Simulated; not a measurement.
## Ca3GeO: pressure against volume

Ca3GeO, Pm-3m, a = 4.736 Å. The structure is a COD entry; whether it is the stable form wasn't checked. The program: PBE, PAW, 420 eV, Γ-centred 8×8×8 mesh on 5 atoms, Gaussian smearing 0.10 eV; no spin polarisation. Symmetry fixes shape and atoms, so the cell is only scaled; pressure is positive in compression.

| V (Å³/atom) | P (GPa) |
| --- | --- |
| 18.693 | ? |
| 19.331 | 6.67 |
| 19.968 | 4.09 |
| 20.605 | 1.89 |
| 21.243 | 0.01 |
| 21.880 | -1.60 |
| 22.517 | -2.97 |
| 23.367 | -4.49 |

Question: Take V0 = 21.243 Å³/atom, count pressures from its P0 = 0.01 GPa, fit the third-order Birch–Murnaghan form to the other rows, and predict the missing pressure.

Answer: With the Eulerian strain f = ½[(V0/V)^(2/3) − 1] and y = (P − P0)/[3f(1 + 2f)^(5/2)], the form is the line y = B0 + 1.5 B0 (B0′ − 4) f. Rows (f, y): 0.03245, 58.5; 0.02106, 58.2; 0.01027, 58.0; -0.00975, 57.8; -0.01904, 57.5; -0.03078, 57.1. Means f = 0.0007017, y = 57.850; Σ(Δf)² = 0.003004, ΣΔfΔy = 0.06024; the slope is their ratio. y = 57.84 + 20.05 f GPa, so B0 = 57.8 GPa and B0′ = 4 + 2 × (20.05)/(3 × 57.84) = 4.23. At V = 18.693, f = 0.04450, y = 58.73 and P = 9.71 GPa. The run gave 9.71 GPa, the same to the digits shown.

Wall-clock times with 5 atoms in the input, where recorded: PBE single point (7 runs), 5.2 to 9.6 s each on one thread (processor not recorded); PBE cell relaxation, 61 s on one thread of Intel Xeon at 2.5 GHz (Skylake/Cascade Lake). This isn't a like-for-like benchmark. Some hosts were shared, so the times are rough. The program was a development build.
